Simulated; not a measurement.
Input and command of a plane-wave DFT calculation:

```yaml
crystal:
  lattice:
    - [8.7493989332, 0.0, 0.0]
    - [-4.3746994666, 7.577201744, 0.0]
    - [0.0, 0.0, 25.4552089463]
  atoms:
    - { symbol: As, position: [0.5, 0.0, 0.3142775224] }
    - { symbol: As, position: [0.5, 0.5, 0.3142775224] }
    - { symbol: As, position: [0.0, 0.0, 0.3142775224] }
    - { symbol: As, position: [0.0, 0.5, 0.3142775224] }
    - { symbol: In, position: [0.1666666667, 0.8333333333, 0.3493580355] }
    - { symbol: In, position: [0.1666666667, 0.3333333333, 0.3493580355] }
    - { symbol: In, position: [0.6666666667, 0.8333333333, 0.3493580355] }
    - { symbol: In, position: [0.6666666667, 0.3333333333, 0.3493580355] }
    - { symbol: As, position: [0.6666666667, 0.8333333333, 0.4644770027] }
    - { symbol: As, position: [0.6666666667, 0.3333333333, 0.4644770027] }
    - { symbol: As, position: [0.1666666667, 0.8333333333, 0.4644770027] }
    - { symbol: As, position: [0.1666666667, 0.3333333333, 0.4644770027] }
    - { symbol: In, position: [0.3333333333, 0.6666666667, 0.4900587726] }
    - { symbol: In, position: [0.3333333333, 0.1666666667, 0.4900587726] }
    - { symbol: In, position: [0.8333333333, 0.6666666667, 0.4900587726] }
    - { symbol: In, position: [0.8333333333, 0.1666666667, 0.4900587726] }
    - { symbol: C, position: [0.0, 0.0, 0.6220710459] }
    - { symbol: C, position: [0.0, 0.0, 0.564589687] }
    - { symbol: "N", position: [0.0, 0.0, 0.5191294434] }
    - { symbol: H, position: [-0.0335045076, -0.1327236083, 0.6366024528] }
    - { symbol: H, position: [0.1327142914, 0.0992200988, 0.6366024528] }
    - { symbol: H, position: [-0.0992211841, 0.0335035676, 0.6366024528] }
basis:
  ecutwfc: 420
kpoints:
  mp_grid: { grid: [3, 3, 1] }
hamiltonian:
  xc: pbe
scf:
  occupations: { method: gaussian, width: 0.1 }
output:
  forces: true
  eigenvalues: true
  write_density: true
  write_potential: true
  elf: true
  volumetric_format: npy
relax:
  adjacent_minimum: "off"
  f_tol: 0.04
  max_steps: 100
  constraints: [{ sites: [0, 1, 2, 3, 4, 5, 6, 7] }]
efield:
  axis: 3
  dipole_correction: true
  ramp_width: 0.04
```

```bash
dft run input.yaml --threads 4 --pin off --max-ram 10240MiB --backend cpu --events-out ev --progress --plain --runs-dir out
```

Processor: Arm Neoverse V2, 4 threads, on a host shared with other jobs.

Problem. Estimate time, memory and problem size.

Solution. About 9.1 min on 4 threads of Arm Neoverse V2, with other jobs on the host, peak memory 3.3 GiB. It solves 144 bands at 3 k points (the mesh reduced by symmetry) with about 33079 plane waves, in 132 SCF iterations over 16 ionic steps.
